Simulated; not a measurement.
# B2O3: the cell at several levels of theory, part 2 of 3

Plane waves. The steps go on from the part before.

## (3) r2SCAN: cell and atoms

It starts from the cell of step 2.

input.yaml reads:

```yaml
crystal:
  lattice:
    - [3.9351596898, -2.3343385697, 0.0]
    - [3.9351596898, 2.3343385697, 0.0]
    - [0.0, 0.0, 4.16880267]
  atoms:
    - { symbol: B, position: [0.3233030335, 0.0072980699, 0.4323575964] }
    - { symbol: B, position: [0.6766969665, 0.9927019301, 0.9323575964] }
    - { symbol: B, position: [0.0072980699, 0.3233030335, 0.9323575964] }
    - { symbol: B, position: [0.9927019301, 0.6766969665, 0.4323575964] }
    - { symbol: O, position: [0.2416310637, 0.7583689363, 0.4971211952] }
    - { symbol: O, position: [0.7583689363, 0.2416310637, 0.9971211952] }
    - { symbol: O, position: [0.659894118, 0.9186896086, 0.582780811] }
    - { symbol: O, position: [0.340105882, 0.0813103914, 0.082780811] }
    - { symbol: O, position: [0.9186896086, 0.659894118, 0.082780811] }
    - { symbol: O, position: [0.0813103914, 0.340105882, 0.582780811] }
kpoints:
  mp_grid: { grid: [6, 6, 6] }
hamiltonian:
  xc: r2scan
scf:
  occupations: { method: fermi_dirac, width: 0.02 }
relax:
  f_tol: 0.005
  cell: {}
output:
  write_density: true
  write_potential: true
  elf: true
  volumetric_format: npy
```

Command:

```sh
$ dft run input.yaml --threads 4 --pin off --max-ram 6451MiB --backend cpu --events-out ev --progress --plain --runs-dir out
```

What it wrote:

```text
Warning: RAYON_NUM_THREADS=4 ignored (pool sized by the plan → 4); use --threads N
Engine: dft, x86_64-unknown-linux-gnu
Pseudopotentials: kind: paw
Pseudopotential: B, paw, valence charge 3, recommended cutoff 500 eV (meta_gga), B.paw
Pseudopotential: O, paw, valence charge 6, recommended cutoff 500 eV (meta_gga), O.paw
Functional definition: r2SCAN
  parameter k0 = 0.174
  parameter k1 = 0.065
  parameter a1 = 4.9479
  exchange = r2scan_x(k0 = k0, k1 = k1, a1 = a1)
  correlation = r2scan_c
Crystal: 10 atoms, lattice volume = 76.589 Å³
Basis set: ecut = 500 eV, 1977 PW (Γ), exchange–correlation on 144×144×128 points (64 copies of the dense FFT grid, shifted against one another)
Bands: 34, of which v1, the nominal top of the filled ones, is band 24 counted from 1 (23 counted from 0)
Symmetry: 4 space group operations
Space group: Cmc21 (ITA 36), of the structure as read, at distance tolerance 4.2e-5 Å
k-points: 52 of 216 (time reversal used)
Non-local potential: B, projectors of the file, l = 0: 2, l = 1: 2, l = 2: 1
Non-local potential: O, projectors of the file, l = 0: 2, l = 1: 2, l = 2: 1
PAW form: soft (Blöchl's): semilocal exchange-correlation on the pseudo side does not see the compensation charge
PAW frozen core: B, regenerated for the run's functional (the file was generated under x = pbe(κ = 0.804, μ = 0.2195149727645171), c = pbe(β = 0.06672455060314922))
PAW frozen core: O, regenerated for the run's functional (the file was generated under x = pbe(κ = 0.804, μ = 0.2195149727645171), c = pbe(β = 0.06672455060314922))
PAW one-centre angular grid: B, 302 points (default); XC on 160 Gauss nodes
PAW one-centre angular grid: O, 302 points (default); XC on 160 Gauss nodes
Initial density: superposition of atomic densities (neutral atoms: chi_scale 0, normalization atom), corrected by the library's trained network
Initial wavefunctions: pseudopotential atomic-orbital guess
Functional: x = r2scan, c = r2scan; τ floored in thin density (d = 2e-4 eV/Å³)
SCF iter   1: F=—  HF=-4046.975208 eV  |F-HF|=—  |Δ(HF+E_count)|=         —  Δρ=1.36e-2  dr2=1.20e-1  dr2_τ=1.15e0  ethr=1.77e-3  ⟨swp⟩=6.1  Hψ=8177  notcnv=0  defer=3
preconditioner: auto → Resta (q_TF=auto, 2.524 Å⁻¹)  ε∞=3.0  [insulator: Δε(μ)=9.146 eV  Ē_g=20.626 eV  σ=0.020 eV  W_gap=1.00  n_scr=20 (ndim 8)  ℏωp=29.4 eV  f_vac=0.051  D(μ)=0.00/eV (n_scr^D=0)  ε∞_Penn≈3.0]
SCF iter   2: F=—  HF=-4047.405969 eV  |F-HF|=—  |Δ(HF+E_count)|=   4.31e-1  Δρ=7.24e-3  dr2=2.53e-2  dr2_τ=2.26e-3  ethr=2.49e-4  ⟨swp⟩=3.0  Hψ=4057  notcnv=0  defer=191
SCF iter   3: F=—  HF=-4047.405625 eV  |F-HF|=—  |Δ(HF+E_count)|=   3.44e-4  Δρ=1.64e-3  dr2=1.08e-3  dr2_τ=2.72e-4  ethr=5.26e-5  ⟨swp⟩=2.1  Hψ=2780  notcnv=0  defer=191
SCF iter   4: F=—  HF=-4047.405717 eV  |F-HF|=—  |Δ(HF+E_count)|=   9.21e-5  Δρ=5.84e-4  dr2=1.53e-4  dr2_τ=3.84e-5  ethr=2.25e-6  ⟨swp⟩=2.0  Hψ=2993  notcnv=0  defer=191
SCF iter   5: F=—  HF=-4047.405705 eV  |F-HF|=—  |Δ(HF+E_count)|=   1.19e-5  Δρ=1.41e-4  dr2=9.58e-6  dr2_τ=9.73e-7  ethr=3.20e-7  ⟨swp⟩=2.1  Hψ=2570  notcnv=0  defer=191
SCF iter   6: F=—  HF=-4047.405709 eV  |F-HF|=—  |Δ(HF+E_count)|=   3.76e-6  Δρ=3.00e-5  dr2=4.82e-7  dr2_τ=3.31e-8  ethr=1.99e-8  ⟨swp⟩=2.0  Hψ=2813  notcnv=0  defer=191
SCF iter   7: F=-4047.405709 eV  HF=-4047.405709 eV  |F-HF|=1.64e-8  |Δ(HF+E_count)|=   1.78e-7  Δρ=6.18e-6  dr2=2.59e-8  dr2_τ=2.15e-9  ethr=2.08e-10  ⟨swp⟩=9.0  Hψ=10241  notcnv=0
SCF 1 converged in 7 iterations: F = -4047.405709 eV  dr2 = 2.59e-8
relax step   1: F+E_penalty+E_count = -4047.40570932 eV  Δ(F+E_penalty+E_count) = +0.000e0 eV  max|allowed force component| = 1.718e-1 eV/Å  Δτ_max = 0.0000 Å  P = -6.232 GPa  Ω = 76.589 Å³  (7 SCF iters, dr2 threshold 1.00e-7 eV, accepted)
Crystal: 10 atoms, lattice volume = 75.399 Å³
Basis set: ecut = 500 eV, 1961 PW (Γ), exchange–correlation on 144×144×128 points (64 copies of the dense FFT grid, shifted against one another)
Initial density: handed on by an earlier stage of this run
Initial wavefunctions: those handed on with the density
iter 1 solved again at ethr=1.28e-5 eV; its pass at ethr=3.10e-3 eV (dr2=6.15e-3 eV) is discarded
SCF iter   1: F=—  HF=-4047.431917 eV  |F-HF|=—  |Δ(HF+E_count)|=         —  Δρ=3.32e-3  dr2=6.29e-3  dr2_τ=2.09e-2  ethr=1.28e-5  ⟨swp⟩=3.2  Hψ=8501  notcnv=0
preconditioner: auto → Resta (q_TF=auto, 2.530 Å⁻¹)  ε∞=3.0  [insulator: Δε(μ)=9.300 eV  Ē_g=20.764 eV  σ=0.020 eV  W_gap=1.00  n_scr=20 (ndim 8)  ℏωp=29.6 eV  f_vac=0.047  D(μ)=0.00/eV (n_scr^D=0)  ε∞_Penn≈3.0]
SCF iter   2: F=—  HF=-4047.436869 eV  |F-HF|=—  |Δ(HF+E_count)|=   4.95e-3  Δρ=1.60e-3  dr2=1.38e-3  dr2_τ=1.08e-4  ethr=1.28e-5  ⟨swp⟩=3.1  Hψ=3683  notcnv=0
SCF iter   3: F=—  HF=-4047.436748 eV  |F-HF|=—  |Δ(HF+E_count)|=   1.20e-4  Δρ=4.00e-4  dr2=1.04e-4  dr2_τ=1.10e-5  ethr=2.88e-6  ⟨swp⟩=3.0  Hψ=3200  notcnv=0
SCF iter   4: F=—  HF=-4047.436750 eV  |F-HF|=—  |Δ(HF+E_count)|=   1.48e-6  Δρ=1.06e-4  dr2=5.60e-6  dr2_τ=1.17e-6  ethr=2.16e-7  ⟨swp⟩=2.0  Hψ=2791  notcnv=0
SCF iter   5: F=-4047.436751 eV  HF=-4047.436751 eV  |F-HF|=2.53e-7  |Δ(HF+E_count)|=   6.81e-7  Δρ=4.08e-5  dr2=6.65e-7  dr2_τ=1.22e-7  ethr=2.08e-9  ⟨swp⟩=10.1  Hψ=11609  notcnv=0
SCF 2 converged in 5 iterations: F = -4047.436751 eV  dr2 = 6.65e-7
relax step   2: F+E_penalty+E_count = -4047.43675076 eV  Δ(F+E_penalty+E_count) = -3.104e-2 eV  max|allowed force component| = 4.495e-2 eV/Å  Δτ_max = 0.0080 Å  P = -2.521 GPa  Ω = 75.399 Å³  energy of the carried Pulay correction = +8.507e-4 eV  (5 SCF iters, dr2 threshold 1.00e-6 eV, accepted)
Crystal: 10 atoms, lattice volume = 74.548 Å³
Basis set: ecut = 500 eV, 1893 PW (Γ), exchange–correlation on 144×144×128 points (64 copies of the dense FFT grid, shifted against one another)
iter 1 solved again at ethr=6.96e-6 eV; its pass at ethr=3.10e-3 eV (dr2=3.34e-3 eV) is discarded
SCF iter   1: F=—  HF=-4047.440759 eV  |F-HF|=—  |Δ(HF+E_count)|=         —  Δρ=2.42e-3  dr2=3.17e-3  dr2_τ=1.37e-2  ethr=6.96e-6  ⟨swp⟩=2.4  Hψ=8432  notcnv=0
preconditioner: auto → Resta (q_TF=auto, 2.535 Å⁻¹)  ε∞=3.0  [insulator: Δε(μ)=9.401 eV  Ē_g=20.889 eV  σ=0.020 eV  W_gap=1.00  n_scr=20 (ndim 8)  ℏωp=29.8 eV  f_vac=0.045  D(μ)=0.00/eV (n_scr^D=0)  ε∞_Penn≈3.0]
SCF iter   2: F=—  HF=-4047.443795 eV  |F-HF|=—  |Δ(HF+E_count)|=   3.04e-3  Δρ=1.22e-3  dr2=7.52e-4  dr2_τ=5.71e-5  ethr=6.61e-6  ⟨swp⟩=2.5  Hψ=3428  notcnv=0
SCF iter   3: F=—  HF=-4047.443736 eV  |F-HF|=—  |Δ(HF+E_count)|=   5.91e-5  Δρ=2.86e-4  dr2=5.03e-5  dr2_τ=7.01e-6  ethr=1.57e-6  ⟨swp⟩=2.0  Hψ=3014  notcnv=0
SCF iter   4: F=—  HF=-4047.443740 eV  |F-HF|=—  |Δ(HF+E_count)|=   4.03e-6  Δρ=8.42e-5  dr2=3.09e-6  dr2_τ=6.92e-7  ethr=1.05e-7  ⟨swp⟩=2.0  Hψ=2786  notcnv=0
SCF iter   5: F=-4047.443740 eV  HF=-4047.443740 eV  |F-HF|=1.62e-7  |Δ(HF+E_count)|=   6.86e-7  Δρ=3.00e-5  dr2=3.20e-7  dr2_τ=6.67e-8  ethr=2.08e-9  ⟨swp⟩=10.0  Hψ=11657  notcnv=0
SCF 3 converged in 5 iterations: F = -4047.443740 eV  dr2 = 3.20e-7
relax step   3: F+E_penalty+E_count = -4047.44374039 eV  Δ(F+E_penalty+E_count) = -6.990e-3 eV  max|allowed force component| = 3.124e-2 eV/Å  Δτ_max = 0.0066 Å  P = +0.143 GPa  Ω = 74.548 Å³  energy of the carried Pulay correction = +1.467e-3 eV  (5 SCF iters, dr2 threshold 1.00e-6 eV, accepted)
Crystal: 10 atoms, lattice volume = 74.537 Å³
iter 1 solved again at ethr=5.14e-8 eV; its pass at ethr=3.10e-3 eV (dr2=2.47e-5 eV) is discarded
SCF iter   1: F=—  HF=-4047.443851 eV  |F-HF|=—  |Δ(HF+E_count)|=         —  Δρ=2.77e-4  dr2=2.71e-5  dr2_τ=3.40e-4  ethr=5.14e-8  ⟨swp⟩=2.0  Hψ=7690  notcnv=0
preconditioner: auto → Resta (q_TF=auto, 2.535 Å⁻¹)  ε∞=3.0  [insulator: Δε(μ)=9.374 eV  Ē_g=20.871 eV  σ=0.020 eV  W_gap=1.00  n_scr=20 (ndim 8)  ℏωp=29.8 eV  f_vac=0.046  D(μ)=0.00/eV (n_scr^D=0)  ε∞_Penn≈3.0]
SCF iter   2: F=—  HF=-4047.443875 eV  |F-HF|=—  |Δ(HF+E_count)|=   2.41e-5  Δρ=1.53e-4  dr2=9.12e-6  dr2_τ=4.50e-7  ethr=5.14e-8  ⟨swp⟩=2.0  Hψ=2807  notcnv=0
SCF iter   3: F=—  HF=-4047.443873 eV  |F-HF|=—  |Δ(HF+E_count)|=   1.82e-6  Δρ=3.34e-5  dr2=4.21e-7  dr2_τ=1.23e-7  ethr=1.90e-8  ⟨swp⟩=2.2  Hψ=2628  notcnv=0
SCF iter   4: F=-4047.443873 eV  HF=-4047.443873 eV  |F-HF|=3.51e-8  |Δ(HF+E_count)|=   1.06e-7  Δρ=1.39e-5  dr2=6.13e-8  dr2_τ=8.57e-9  ethr=1.83e-10  ⟨swp⟩=9.0  Hψ=10313  notcnv=0
SCF 4 converged in 4 iterations: F = -4047.443873 eV  dr2 = 6.13e-8
relax step   4: F+E_penalty+E_count = -4047.44387303 eV  Δ(F+E_penalty+E_count) = -1.326e-4 eV  max|allowed force component| = 2.019e-2 eV/Å  Δτ_max = 0.0014 Å  P = +0.078 GPa  Ω = 74.537 Å³  energy of the carried Pulay correction = +1.475e-3 eV  (4 SCF iters, dr2 threshold 8.76e-8 eV, accepted)
Crystal: 10 atoms, lattice volume = 74.474 Å³
iter 1 solved again at ethr=4.57e-7 eV; its pass at ethr=3.10e-3 eV (dr2=2.19e-4 eV) is discarded
SCF iter   1: F=—  HF=-4047.443822 eV  |F-HF|=—  |Δ(HF+E_count)|=         —  Δρ=8.96e-4  dr2=2.42e-4  dr2_τ=3.81e-3  ethr=4.57e-7  ⟨swp⟩=2.9  Hψ=7863  notcnv=0
preconditioner: auto → Resta (q_TF=auto, 2.536 Å⁻¹)  ε∞=3.0  [insulator: Δε(μ)=9.387 eV  Ē_g=20.872 eV  σ=0.020 eV  W_gap=1.00  n_scr=20 (ndim 8)  ℏωp=29.8 eV  f_vac=0.045  D(μ)=0.00/eV (n_scr^D=0)  ε∞_Penn≈3.0]
SCF iter   2: F=—  HF=-4047.444052 eV  |F-HF|=—  |Δ(HF+E_count)|=   2.31e-4  Δρ=5.11e-4  dr2=8.85e-5  dr2_τ=4.96e-6  ethr=4.57e-7  ⟨swp⟩=2.0  Hψ=3325  notcnv=0
SCF iter   3: F=—  HF=-4047.444037 eV  |F-HF|=—  |Δ(HF+E_count)|=   1.51e-5  Δρ=1.05e-4  dr2=3.85e-6  dr2_τ=8.53e-7  ethr=1.84e-7  ⟨swp⟩=2.0  Hψ=2646  notcnv=0
SCF iter   4: F=—  HF=-4047.444039 eV  |F-HF|=—  |Δ(HF+E_count)|=   2.16e-6  Δρ=3.71e-5  dr2=4.15e-7  dr2_τ=5.67e-8  ethr=8.01e-9  ⟨swp⟩=2.3  Hψ=2593  notcnv=0
SCF iter   5: F=—  HF=-4047.444040 eV  |F-HF|=—  |Δ(HF+E_count)|=   3.45e-7  Δρ=1.13e-5  dr2=6.25e-8  dr2_τ=1.12e-8  ethr=8.65e-10  ⟨swp⟩=2.0  Hψ=2825  notcnv=0
SCF iter   6: F=-4047.444040 eV  HF=-4047.444040 eV  |F-HF|=1.24e-10  |Δ(HF+E_count)|=   8.63e-9  Δρ=2.52e-6  dr2=3.12e-9  dr2_τ=1.72e-10  ethr=5.31e-11  ⟨swp⟩=8.6  Hψ=9299  notcnv=0
SCF 5 converged in 6 iterations: F = -4047.444040 eV  dr2 = 3.12e-9
relax step   5: F+E_penalty+E_count = -4047.44403980 eV  Δ(F+E_penalty+E_count) = -1.668e-4 eV  max|allowed force component| = 4.086e-3 eV/Å  Δτ_max = 0.0051 Å  P = -0.009 GPa  Ω = 74.474 Å³  energy of the carried Pulay correction = +1.521e-3 eV  (6 SCF iters, dr2 threshold 2.55e-8 eV, accepted)
Crystal: 10 atoms, lattice volume = 74.480 Å³
iter 1 solved again at ethr=1.11e-8 eV; its pass at ethr=3.10e-3 eV (dr2=5.32e-6 eV) is discarded
SCF iter   1: F=—  HF=-4047.444037 eV  |F-HF|=—  |Δ(HF+E_count)|=         —  Δρ=1.35e-4  dr2=5.97e-6  dr2_τ=7.20e-5  ethr=1.11e-8  ⟨swp⟩=2.2  Hψ=7751  notcnv=0
preconditioner: auto → Resta (q_TF=auto, 2.536 Å⁻¹)  ε∞=3.0  [insulator: Δε(μ)=9.383 eV  Ē_g=20.870 eV  σ=0.020 eV  W_gap=1.00  n_scr=20 (ndim 8)  ℏωp=29.8 eV  f_vac=0.045  D(μ)=0.00/eV (n_scr^D=0)  ε∞_Penn≈3.0]
SCF iter   2: F=—  HF=-4047.444041 eV  |F-HF|=—  |Δ(HF+E_count)|=   4.57e-6  Δρ=7.53e-5  dr2=1.95e-6  dr2_τ=1.15e-7  ethr=1.11e-8  ⟨swp⟩=2.0  Hψ=2808  notcnv=0
SCF iter   3: F=—  HF=-4047.444041 eV  |F-HF|=—  |Δ(HF+E_count)|=   1.45e-7  Δρ=2.01e-5  dr2=1.64e-7  dr2_τ=4.60e-8  ethr=4.06e-9  ⟨swp⟩=2.1  Hψ=2697  notcnv=0
SCF iter   4: F=—  HF=-4047.444041 eV  |F-HF|=—  |Δ(HF+E_count)|=   1.27e-8  Δρ=6.35e-6  dr2=1.07e-8  dr2_τ=1.61e-9  ethr=3.41e-10  ⟨swp⟩=2.1  Hψ=2726  notcnv=0
SCF iter   5: F=-4047.444041 eV  HF=-4047.444041 eV  |F-HF|=7.20e-10  |Δ(HF+E_count)|=   7.95e-9  Δρ=2.21e-6  dr2=2.68e-9  dr2_τ=4.87e-10  ethr=1.57e-11  ⟨swp⟩=8.0  Hψ=9171  notcnv=0
SCF 6 converged in 5 iterations: F = -4047.444041 eV  dr2 = 2.68e-9
relax step   6: F+E_penalty+E_count = -4047.44404125 eV  Δ(F+E_penalty+E_count) = -1.458e-6 eV  max|allowed force component| = 1.064e-3 eV/Å  Δτ_max = 0.0007 Å  P = +0.002 GPa  Ω = 74.480 Å³  energy of the carried Pulay correction = +1.516e-3 eV  (5 SCF iters, dr2 threshold 7.54e-9 eV, accepted)
Initial wavefunctions: pseudopotential atomic-orbital guess (no wavefunctions were taken with the density)
iter 1 solved again at ethr=3.38e-8 eV; its pass at ethr=3.10e-3 eV (dr2=1.62e-5 eV) is discarded
SCF iter   1: F=—  HF=-4047.442369 eV  |F-HF|=—  |Δ(HF+E_count)|=         —  Δρ=1.07e-4  dr2=8.17e-7  dr2_τ=3.35e-6  ethr=3.38e-8  ⟨swp⟩=3.8  Hψ=13932  notcnv=0
preconditioner: auto → Resta (q_TF=auto, 2.536 Å⁻¹)  ε∞=3.0  [insulator: Δε(μ)=9.383 eV  Ē_g=20.870 eV  σ=0.020 eV  W_gap=1.00  n_scr=20 (ndim 8)  ℏωp=29.8 eV  f_vac=0.046  D(μ)=0.00/eV (n_scr^D=0)  ε∞_Penn≈3.0]
SCF iter   2: F=—  HF=-4047.442367 eV  |F-HF|=—  |Δ(HF+E_count)|=   1.81e-6  Δρ=5.57e-5  dr2=2.30e-7  dr2_τ=2.71e-7  ethr=1.70e-9  ⟨swp⟩=2.6  Hψ=2967  notcnv=0
SCF iter   3: F=—  HF=-4047.442367 eV  |F-HF|=—  |Δ(HF+E_count)|=   4.64e-7  Δρ=7.68e-6  dr2=1.83e-8  dr2_τ=6.09e-9  ethr=4.79e-10  ⟨swp⟩=2.9  Hψ=3581  notcnv=0
SCF iter   4: F=—  HF=-4047.442367 eV  |F-HF|=—  |Δ(HF+E_count)|=   2.45e-9  Δρ=9.83e-7  dr2=3.98e-10  dr2_τ=4.39e-11  ethr=3.81e-11  ⟨swp⟩=2.0  Hψ=2704  notcnv=0
SCF iter   5: F=-4047.442367 eV  HF=-4047.442367 eV  |F-HF|=1.68e-11  |Δ(HF+E_count)|=  2.44e-10  Δρ=2.94e-7  dr2=3.21e-11  dr2_τ=7.56e-12  ethr=1.00e-12  ⟨swp⟩=7.4  Hψ=8328  notcnv=0
SCF 7 converged in 5 iterations: F = -4047.442367 eV  dr2 = 3.21e-11
relax step   7: F+E_penalty+E_count = -4047.44236720 eV  Δ(F+E_penalty+E_count) = +1.674e-3 eV  max|allowed force component| = 1.191e-3 eV/Å  Δτ_max = 0.0000 Å  P = +0.029 GPa  Ω = 74.480 Å³  stress off target by 4.13e-2 GPa  SCF on the basis re-selected at this cell (its energy is not comparable with the rows above)  (5 SCF iters)
basis re-selected at this cell: Δ(F+E_penalty+E_count) = +1.674e-3 eV, ΔP = +0.027 GPa vs the last step (what re-selecting the basis moved, of the pressure what is left beyond the Pulay correction that the steps carried, after the strain that the cell walked since its last selection, with what the two solves' SCF thresholds leave and, on support functions, any second-order correction that the steps lacked; it is no measure of the basis error at this ecutwfc). This SCF's stress stands 4.13e-2 GPa from its target on what of the cell is left free (relax.cell.stress_tol is 5.00e-2 GPa) and its largest allowed force component is 1.19e-3 eV/Å (relax.f_tol is 5.00e-3 eV/Å): within both
SCF converged after 5 iterations
Free energy (F): -4047.442367 eV
Harris-Foulkes:  -4047.442367 eV  (|F-HF|=1.68e-11)
Internal energy: -4047.442367 eV  (E = F + TS)
E sigma→0 (E₀):  -4047.442367 eV
Fermi energy:    10.211792 eV
--- Per-component energies (eV) ---
  E_band       = -142.622223
  E_kinetic    = 1271.703326
  E_local      = -2430.748287  (includes V_loc(G=0)·N_el)
  E_nonlocal   = 329.381893
  E_hartree    = 839.435534
  E_xc         = -565.248056
  E_vxc        = -799.472410  (∫ρ·V_xc dr)
  E_paw        = -1286.943188  (= ΣΔE_a)
  E_vpaw       = -241.871597  (= ΣTr[D̂ρ^β])
  E_aug_tail   = 0.006189  (compensation charges beyond the density's cutoff)
  E_vtau       = 49.507330  (kinetic-family band-sum trace: ∫τ·v_τ [+ j·A + Jᵃ·Aᵃ] dr)
  E_ewald      = -2204.764365
  E_core_change = -0.265414  (= ΣΔE_core)
  E_smearing   = -0.000000  (= −TS)
  E_closure    = -0.000000  (closes the sum)
  Σ components = -4047.442367   (vs F -4047.442367, Δ=0.00e0)
--- Forces (eV/Å), atoms counted from 1 ---
  atom   1  B     -0.00035683    -0.00027559     0.00024223
  atom   2  B      0.00035683     0.00027559     0.00024223
  atom   3  B     -0.00035683     0.00027559     0.00024223
  atom   4  B      0.00035683    -0.00027559     0.00024223
  atom   5  O      0.00000000    -0.00009695    -0.00070033
  atom   6  O      0.00000000     0.00009695    -0.00070033
  atom   7  O      0.00119102    -0.00094974     0.00011654
  atom   8  O     -0.00119102     0.00094974     0.00011654
  atom   9  O      0.00119102     0.00094974     0.00011654
  atom  10  O     -0.00119102    -0.00094974     0.00011654
  max |Σ_I F_I| component: 3.44e-5 eV/Å
--- Stress (GPa, compression-positive) ---
        0.041317       0.000000       0.000000
        0.000000       0.038254       0.000000
        0.000000       0.000000       0.007560
  P = ⅓ Tr σ = 0.0290 GPa (0.290 kbar)
--- Band table (eV; the first three rows and the last of 52) ---
  k-point 0: bands = ["-17.6514", "-14.6850", "-14.5525", "-14.3340", "-13.4336", "-13.3035", "-4.6153", "-4.2892", "-4.0832", "-2.4704", "-1.9280", "-1.3261", "-0.2976", "-0.1925", "0.6462", "1.4196", "3.6274", "3.6351", "3.9889", "4.0547", "4.0657", "4.8633", "5.1839", "5.2243", "14.8834", "15.6662", "16.2346", "16.9828", "17.3430", "18.5534", "18.8673", "19.4300", "19.7601", "19.9302"]
  k-point 1: bands = ["-17.5113", "-15.0053", "-14.5232", "-14.3327", "-13.3766", "-13.2967", "-4.5119", "-4.4195", "-4.1220", "-2.4183", "-1.8231", "-1.0262", "-0.2669", "0.1914", "0.3949", "1.2159", "3.3075", "3.6794", "3.9111", "3.9557", "4.4237", "4.5600", "5.2110", "5.2877", "15.3598", "15.9063", "16.4081", "16.9246", "17.1410", "18.3845", "18.5441", "19.1272", "19.6138", "19.7891"]
  k-point 2: bands = ["-17.1035", "-15.7101", "-14.4527", "-14.3412", "-13.3074", "-13.2831", "-4.9143", "-4.9116", "-2.8624", "-2.1515", "-1.5491", "-1.1873", "-0.1360", "0.3490", "0.5273", "0.7977", "2.9121", "3.1675", "3.8026", "3.9061", "4.5121", "4.7633", "5.2590", "5.4545", "15.9411", "15.9830", "16.4121", "16.5049", "17.4826", "18.2047", "18.5407", "18.8302", "19.5780", "19.5875"]
  k-point 51: bands = ["-16.0718", "-16.0718", "-14.6485", "-14.6485", "-13.7682", "-13.7682", "-4.1774", "-4.1774", "-2.1395", "-2.1395", "-0.3931", "-0.3931", "-0.3637", "-0.3637", "0.4279", "0.4279", "2.3538", "2.3538", "3.8950", "3.8950", "4.1727", "4.1727", "4.9649", "4.9649", "15.9586", "15.9586", "16.0734", "16.0734", "18.4679", "18.4679", "18.6853", "18.6853", "20.2463", "20.2463"]
--- Relaxed structure (6 steps of the walk, 6 accepted, 1 SCFs on fresh bases) ---
  F+E_penalty+E_count = -4047.44236720 eV   max|allowed force component| = 1.191e-3 eV/Å   (the final SCF, on the basis selected at the relaxed cell)
  cell:  # Å, volume = 74.4804 Å³
    - [3.904066278295619, -2.308389621069636, 0.0]
    - [3.904066278295619, 2.308389621069636, 0.0]
    - [0.0, 0.0, 4.13224179937272]
  atoms:
    - { symbol: B, position: [0.3241716873149798, 0.005940752106337682, 0.43219567555598465] }
    - { symbol: B, position: [0.6758283126850203, 0.9940592478936624, 0.9321956755559849] }
    - { symbol: B, position: [0.005940752106337682, 0.3241716873149798, 0.9321956755559849] }
    - { symbol: B, position: [0.9940592478936624, 0.6758283126850203, 0.43219567555598465] }
    - { symbol: O, position: [0.2453258966131357, 0.7546741033868642, 0.49971651759780217] }
    - { symbol: O, position: [0.7546741033868642, 0.2453258966131357, 0.999716517597802] }
    - { symbol: O, position: [0.6604686432967843, 0.921259960999196, 0.5816450706451144] }
    - { symbol: O, position: [0.33953135670321577, 0.07874003900080404, 0.08164507064511435] }
    - { symbol: O, position: [0.921259960999196, 0.6604686432967843, 0.08164507064511435] }
    - { symbol: O, position: [0.07874003900080404, 0.33953135670321577, 0.5816450706451144] }
```

Run time: 59 s. Hardware: 4 threads of AMD EPYC (Zen 3), shared host; peak memory 0.6 GiB.

Step by step:

```
step  energy change (meV/atom)  largest force (eV/Å)  pressure (GPa)  volume (Å³/atom)
   1                       0.0                0.1718           -6.23             7.659
   2                      -3.1                0.0449           -2.52             7.540
   3                      -3.8                0.0312            0.14             7.455
   4                      -3.8                0.0202            0.08             7.454
   5                      -3.8                0.0041           -0.01             7.447
   6                      -3.8                0.0011            0.00             7.448
   7                      -3.7                0.0012            0.03             7.448
```

Step 7 solves the same cell on a plane-wave basis chosen anew, so the energy can jump there without a move.

The table lists every geometry solved, with passes on a fresh basis, whose energies don't compare exactly with the rows above.

|  | before | after | change |
| --- | --- | --- | --- |
| a (Å) | 7.870 | 7.808 | -0.79 % |
| b (Å) | 4.669 | 4.617 | -1.11 % |
| c (Å) | 4.169 | 4.132 | -0.88 % |
| volume (Å³/atom) | 7.659 | 7.448 | -2.75 % |
| shortest distance (Å) | 1.385 | 1.377 | -0.54 % |
| space group | Cmc2_1 | Cmc2_1 | same |

(Continued in part 3 of 3.)
